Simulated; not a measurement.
**CuO (Tenorite): the effect of Hubbard term**

The system is CuO (Tenorite).

```
CELL_PARAMETERS angstrom
2.34185 -1.71130 0.00000
2.34185 1.71130 0.00000
-0.85003 0.00000 5.05787
ATOMIC_POSITIONS crystal
Cu 0.50000 0.00000 0.50000
Cu 0.00000 0.50000 0.00000
O 0.41840 0.58160 0.75000
O 0.58160 0.41840 0.25000
```

Alike in all runs:

* Program: an electronic-structure code
* Task: density of states
* Functional: PBEsol
* Potentials or basis: all-electron LAPW, scalar-relativistic
* Cutoff: 406 eV (chosen from the basis error)
* Basis error allowed: 0.002 eV/atom
* k mesh: 10 × 10 × 5
* Occupations: fermi-dirac, width 0.05 eV
* Spin: no spin polarisation

| Hubbard term | pressure (GPa) | largest force (eV/Å) |
| --- | --- | --- |
| none | -2.7 | 0.36 |
| Cu d U = 2 eV | -1.9 | 0.31 |
| Cu d U = 4 eV | -0.9 | 0.26 |
| Cu d U = 6 eV | ? | ? |
| Cu d U = 8 eV | 1.8 | 0.16 |

Q: What does the run with Hubbard term Cu d U = 6 eV give?

A: Pressure 0.4 GPa; largest force 0.21 eV/Å.

Worked out: A parabola through the other rows of the pressure, of slope 0.673 GPa per eV there, gives 0.3 GPa, against the run's 0.4. A straight line through the other rows of the largest force, of slope -0.025 eV/Å per eV, gives 0.21 eV/Å, against the run's 0.21.

Caveats: the run has no spin polarisation; the density of states is complete only up to the lowest level of the last band computed; U is the effective U less J, on atomic orbitals that reach past the spheres (some runs); U without spin polarisation on a metal has little footing (some runs); semilocal functionals often make such compounds metallic where correlation or magnetic order opens a gap, which also shifts bond lengths (some runs).

Timing: 5 timed runs behind this (inputs of 4 atoms) took 24 to 30 s of wall time each (median 28 s), on 2 threads of Intel Xeon 6975P-C (Granite Rapids). Launch command: `dft run input.yaml --threads 2 --pin off --max-ram 8192MiB --backend cpu --events-out ev --progress --plain --runs-dir out`. The hosts were shared, and the program was a development build.
